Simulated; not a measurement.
## Relaxing BaPdF4

These are results of an electronic-structure code, DFT r2SCAN, scalar-relativistic, plane waves, PAW, not measurements.

The start is a database structure of BaPdF4, space group I4/mcm (No. 140).

Input of the last, converged step (default PAW datasets):

```yaml
crystal:
  lattice:
    - [-3.1016486443, 3.1016486443, 5.4447681601]
    - [3.1016486443, -3.1016486443, 5.4447681601]
    - [3.1016486443, 3.1016486443, -5.4447681601]
  atoms:
    - { symbol: Ba, position: [0.75, 0.75, 0.0] }
    - { symbol: Ba, position: [0.25, 0.25, 0.0] }
    - { symbol: Pd, position: [0.0, 0.5, 0.5] }
    - { symbol: Pd, position: [0.5, 0.0, 0.5] }
    - { symbol: F, position: [0.46715217, 0.96715217, 0.17852552] }
    - { symbol: F, position: [0.21137335, 0.71137335, 0.17852552] }
    - { symbol: F, position: [0.53284783, 0.03284783, 0.82147448] }
    - { symbol: F, position: [0.03284783, 0.21137335, 0.5] }
    - { symbol: F, position: [0.78862665, 0.28862665, 0.82147448] }
    - { symbol: F, position: [0.28862665, 0.46715217, 0.5] }
    - { symbol: F, position: [0.96715217, 0.78862665, 0.5] }
    - { symbol: F, position: [0.71137335, 0.53284783, 0.5] }
basis:
  ecutwfc: 500
kpoints:
  mp_grid: { grid: [6, 6, 6] }
hamiltonian:
  xc: r2scan
scf:
  occupations: { method: gaussian, width: 0.02 }
output:
  forces: true
  stress: true
  eigenvalues: true
relax:
  adjacent_minimum: "off"
  f_tol: 0.01
  max_steps: 80
  cell: { stress_tol: 0.05 }
```

Launched as:

```bash
dft run input.yaml --threads 1 --pin off --max-ram 2560MiB --backend cpu --events-out ev --progress --plain --runs-dir out
```

The run took 4 min on 1 thread of Arm Neoverse V2 (shared host), peak memory 1.3 GiB.

End of the output:

```
SCF converged after 5 iterations
Free energy (F): -32389.107454 eV
Harris-Foulkes:  -32389.107454 eV  (|F-HF|=6.18e-11)
Internal energy: -32389.107454 eV  (E = F + TS)
E sigma→0 (E₀):  -32389.107454 eV
Fermi energy:    6.315171 eV
--- Per-component energies (eV) ---
  E_band       = -1170.386508
  E_kinetic    = 3022.898192
  E_local      = -12174.912771  (includes V_loc(G=0)·N_el)
  E_nonlocal   = 1133.001094
  E_hartree    = 4866.738483
  E_xc         = -1266.479543
  E_vxc        = -1685.052836  (∫ρ·V_xc dr)
  E_paw        = -19669.011713  (= ΣΔE_a)
  E_vpaw       = -1316.001455  (= ΣTr[D̂ρ^β])
  E_aug_tail   = 0.008723  (compensation charges beyond the density's cutoff)
  E_vtau       = 116.195791  (kinetic-family band-sum trace: ∫τ·v_τ [+ j·A + Jᵃ·Aᵃ] dr)
  E_ewald      = -8300.335446
  E_core_change = -1.014474  (= ΣΔE_core)
  E_smearing   =  0.000000  (= −TS)
  E_closure    = 0.000000  (closes the sum)
  Σ components = -32389.107454   (vs F -32389.107454, Δ=0.00e0)
--- Forces (eV/Å), atoms counted from 1 ---
  atom   1  Ba     0.00000000     0.00000000     0.00000000
  atom   2  Ba     0.00000000     0.00000000     0.00000000
  atom   3  Pd     0.00000000     0.00000000     0.00000000
  atom   4  Pd     0.00000000     0.00000000     0.00000000
  atom   5  F      0.00349612     0.00349612     0.00016010
  atom   6  F      0.00349612     0.00349612    -0.00016010
  atom   7  F     -0.00349612    -0.00349612    -0.00016010
  atom   8  F      0.00349612    -0.00349612    -0.00016010
  atom   9  F     -0.00349612    -0.00349612     0.00016010
  atom  10  F      0.00349612    -0.00349612     0.00016010
  atom  11  F     -0.00349612     0.00349612     0.00016010
  atom  12  F     -0.00349612     0.00349612    -0.00016010
  max |Σ_I F_I| component: 2.60e-18 eV/Å
--- Stress (GPa, compression-positive) ---
       -0.025195       0.000000       0.000000
        0.000000      -0.025195       0.000000
        0.000000       0.000000      -0.027214
  P = ⅓ Tr σ = -0.0259 GPa (-0.259 kbar)
--- Relaxed structure (3 steps of the walk, 2 accepted, 1 SCFs on fresh bases) ---
  F+E_penalty+E_count = -32389.10745381 eV   max|allowed force component| = 3.496e-3 eV/Å   (the final SCF, on the basis selected at the relaxed cell)
  cell:  # Å, volume = 207.8348 Å³
    - [-3.090182, 3.090182, 5.441143]
    - [3.090182, -3.090182, 5.441143]
    - [3.090182, 3.090182, -5.441143]
  atoms:
    - { symbol: Ba, position: [0.750000, 0.750000, 0.000000] }
    - { symbol: Ba, position: [0.250000, 0.250000, 0.000000] }
    - { symbol: Pd, position: [0.000000, 0.5, 0.5] }
    - { symbol: Pd, position: [0.5, 0.000000, 0.5] }
    - { symbol: F, position: [0.466665, 0.966665, 0.177552] }
    - { symbol: F, position: [0.210887, 0.710887, 0.177552] }
    - { symbol: F, position: [0.533335, 0.033335, 0.822448] }
    - { symbol: F, position: [0.033335, 0.210887, 0.5] }
    - { symbol: F, position: [0.789113, 0.289113, 0.822448] }
    - { symbol: F, position: [0.289113, 0.466665, 0.5] }
    - { symbol: F, position: [0.966665, 0.789113, 0.5] }
    - { symbol: F, position: [0.710887, 0.533335, 0.5] }
```

Absolute energies hang on the potentials; compare differences alone.

The result has space group I4/mcm (No. 140). Ba has 8 F at 2.67 Å; Pd has 4 F at 1.98 Å; around F lie 1 Pd at 1.98 Å.

Against the elements it lies at -2.820 eV/atom. Energies over the elements count from the elements' standard structures at the same level (F₂ as a molecule), with no empirical corrections.

Symmetry constrained the relaxation, so the result can be a saddle point.